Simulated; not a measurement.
BaAlSn: what symmetry allows forces and stress to be

```
CELL_PARAMETERS angstrom
4.27297 0.10614 0.00000
-2.04457 4.11566 0.00000
0.00000 0.00000 5.04640
ATOMIC_POSITIONS crystal
Ba 0.66133 0.32337 0.00000
Al 0.00022 0.00290 0.50000
Sn 0.33845 0.67373 0.50000
```

Computed with DFT PBEsol, scalar-relativistic, plane waves, PAW.

Settings: cutoff 420 eV, Γ-centred mesh 10×10×8 on the computed 3-atom cell, Gaussian smearing of 0.10 eV; no spin polarisation.

This distorted cell has space group Pm, with 2 operations.

**Question.** Without a calculation: in which directions can each atom feel a force?

**Answer.** A force must be left unchanged by every operation that keeps its atom in place, so it lies in the space that those operations leave fixed. Atoms that the group maps onto each other feel forces of one size.
```json
{"atom": "Ba1", "site symmetry": "m", "operations at the site": "2", "equivalent to atom": "1", "allowed force (Cartesian)": "in the plane normal to (0.00, 0.00, 1.00)"}
{"atom": "Al2", "site symmetry": "m", "operations at the site": "2", "equivalent to atom": "2", "allowed force (Cartesian)": "in the plane normal to (0.00, 0.00, 1.00)"}
{"atom": "Sn3", "site symmetry": "m", "operations at the site": "2", "equivalent to atom": "3", "allowed force (Cartesian)": "in the plane normal to (0.00, 0.00, 1.00)"}
```

That leaves 6 independent force components of 9, tied by 2 conditions that the forces sum to zero, so 4 remain. A relaxation in this cell that keeps the symmetry moves the atoms in these directions alone.

**Question.** And the stress tensor?

**Answer.** It must be invariant under the point group, which leaves 4 independent components: yz, xz vanish.

**Question.** Do the computed values obey this?

**Answer.** Yes. Forces (eV/Å):
```
Ba1  0.001  0.169  0.000
Al2 -0.418  0.799  0.000
Sn3  0.417 -0.968  0.000
```

Stress (GPa, compression positive, xx yy zz yz xz xy): 9.48 -1.49 1.14 0.00 0.00 -2.13. The program imposes the same operations on density, forces and stress, so this confirms the analysis and is no independent test of the calculation.

Cost: the PBEsol single point behind this (3 atoms in its input) took 98 s of wall time on one thread (processor not recorded). Command: `dft run input.yaml --threads 1 --pin off --max-ram 1331MiB --backend cpu --events-out ev --progress --plain --runs-dir out`. The program was a development build.
